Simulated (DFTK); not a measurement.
# AlAg (P1) in DFTK: single point with PBEsol

Aim: the single point of AlAg with PBEsol.

Everything below comes from runs of DFTK 0.8.2. Logs are shortened: lines on timing, memory, paths and dates and some standing lists are left out, and cuts for length are marked.

**1. The cell of the first run**

The typed cell holds 2 atoms: a = 2.926 Å, b = 2.926 Å, c = 4.428 Å, α = 90.00°, β = 90.00°, γ = 120.00°.

The cell comes from a database or a generator and needn't be the stable form of this composition.

**2. Single point, PBEsol (atoms moved at random, drawn with an rms of 0.05 Å)**

run.jl

```julia
using DFTK
using PseudoPotentialData
using Unitful, UnitfulAtomic
using LinearAlgebra, Printf
include("save.jl")
disable_threading()

# lattice vectors are the columns
lattice = austrip(1u"Å") * [  2.9263865524  -1.4631932762            0.0;
                      0.0   2.5343250957            0.0;
                      0.0            0.0     4.42760443]
symbols   = [:Ag, :Al]
positions = [[0.653478, 0.322139, -0.004012],
             [0.013598, 0.01281, 0.509295]]
pseudopotentials = PseudoFamily("dojo.nc.sr.pbesol.v0_4_1.standard.upf")
elements = Dict(s => ElementPsp(s, pseudopotentials) for s in unique(symbols))
atoms    = [elements[s] for s in symbols]

build_model(lattice, positions; symmetries=true) =
    model_DFT(lattice, atoms, positions;
              functionals=PBEsol(),
              temperature=austrip(0.05u"eV"),
              smearing=Smearing.FermiDirac(),
              symmetries)
Ecut  = 41.0  # hartree
kgrid = [10, 10, 6]
tol   = 1e-6
to_GPa = ustrip(uconvert(u"GPa", 1u"hartree/bohr^3"))

model = build_model(lattice, positions)
basis = PlaneWaveBasis(model; Ecut, kgrid)
display(basis)
scfres = self_consistent_field(basis;
                               tol,
                               nbandsalg=AdaptiveBands(model; n_bands_converge=16))
display(scfres.energies)
@printf "Fermi level: %.6f eV\n" ustrip(auconvert(u"eV", something(scfres.εF, NaN)))
forces = compute_forces_cart(scfres)
println("Forces (eV/Å)")
for (s, f) in zip(symbols, forces)
    @printf "%-3s %12.6f %12.6f %12.6f\n" s ustrip.(auconvert.(u"eV/Å", f))...
end
stress = compute_stresses_cart(scfres)
println("Stress (GPa)")
display(round.(stress * to_GPa; digits=4))
println("Levels at the first k-point (eV): ", round.(ustrip.(auconvert.(u"eV", scfres.eigenvalues[1][1:scfres.n_bands_converge])); digits=4))
save_scf!(scfres; forces, stress)
```

Potentials or basis: dojo.nc.sr.pbesol.v0_4_1.standard.upf (PBEsol).

Started as:

```console
$ julia --threads=1 run.jl  # save.jl only writes the numbers to a file and isn't shown; printed stress counts tension as positive; times include loading and compiling
```

Output:

```text
PlaneWaveBasis discretization:

    Ecut                 : 41.0 Ha
    fft_size             : (36, 36, 54), 69984 total points
    kgrid                : MonkhorstPack([10, 10, 6])
    num.   red. kpoints  : 600
    num. irred. kpoints  : 600

    Discretized Model(gga_x_pbe_sol+gga_c_pbe_sol, 3D):
        lattice (in Bohr)    : [5.53007   , -2.76503  , 0         ]
                               [0         , 4.78918   , 0         ]
                               [0         , 0         , 8.36696   ]
        unit cell volume     : 221.59 Bohr³

        atoms                : AgAl
        pseudopot. family    : PseudoFamily("dojo.nc.sr.pbesol.v0_4_1.standard.upf")

        num. electrons       : 22
        spin polarization    : none
        temperature          : 0.0018375 Ha
        smearing             : DFTK.Smearing.FermiDirac()

        terms                : Kinetic()
                               AtomicLocal()
                               AtomicNonlocal()
                               Ewald(nothing)
                               PspCorrection()
                               Hartree()
                               Xc(gga_x_pbe_sol, gga_c_pbe_sol)
                               Entropy()
n     Energy            log10(ΔE)   log10(Δρ)   Diag   Δtime
---   ---------------   ---------   ---------   ----   ------
  1   -157.0258829778                   -0.53    4.5    67.8s
  2   -157.1984693596       -0.76       -1.01    2.0    48.0s
  3   -157.2230982802       -1.61       -1.72    3.0    52.5s
  4   -157.2232927869       -3.71       -2.17    1.1    36.2s
  5   -157.2233841929       -4.04       -2.61    2.3    48.4s
  6   -157.2233877247       -5.45       -2.93    1.9    46.6s
  7   -157.2233889335       -5.92       -3.89    2.0    58.3s
  8   -157.2233889612       -7.56       -4.58    2.6    57.9s
  9   -157.2233889618       -9.25       -5.15    2.5    52.5s
 10   -157.2233889618      -10.19       -5.99    2.2    59.3s
 11   -157.2233889618      -11.94       -6.41    2.9    68.8s
Energy breakdown (in Ha):
    Kinetic             53.6415571
    AtomicLocal         -151.6963816
    AtomicNonlocal      -1.6088075
    Ewald               -89.4032178
    PspCorrection       2.8127020
    Hartree             53.1162504
    Xc                  -24.0853705
    Entropy             -0.0001212

    total               -157.223388961837
Fermi level: 10.008660 eV
Forces (eV/Å)
Ag      0.064839     0.078104     0.298518
Al     -0.064837    -0.078102    -0.298519
Stress (GPa)
3×3 StaticArraysCore.SMatrix{3, 3, Float64, 9} with indices SOneTo(3)×SOneTo(3):
  0.5019  -0.1178  -0.131
 -0.1178   0.8326  -0.1556
 -0.131   -0.1556   3.2417
Levels at the first k-point (eV): [-82.9553, -46.5123, -46.3624, -46.3514, -0.3403, 3.1706, 4.4513, 4.4589, 5.2279, 5.2673, 7.3025, 10.319, 20.9941, 21.1054, 21.885, 21.9637]
```

Run time: 21 min. Hardware: 1 thread of Intel Xeon 6975P-C (Granite Rapids), shared host; peak memory 6.7 GiB.

Results:

| Quantity | Value |
| --- | --- |
| Free energy | -4278.2664 eV |
| Pressure | -1.5 GPa |
| Largest force | 0.315 eV/Å |
| Band gap on the k mesh | none (metal or under the smearing width) |

Forces in eV/Å, atoms in the order of the input:
```
Ag   0.065  0.078  0.299
Al  -0.065 -0.078 -0.299
```
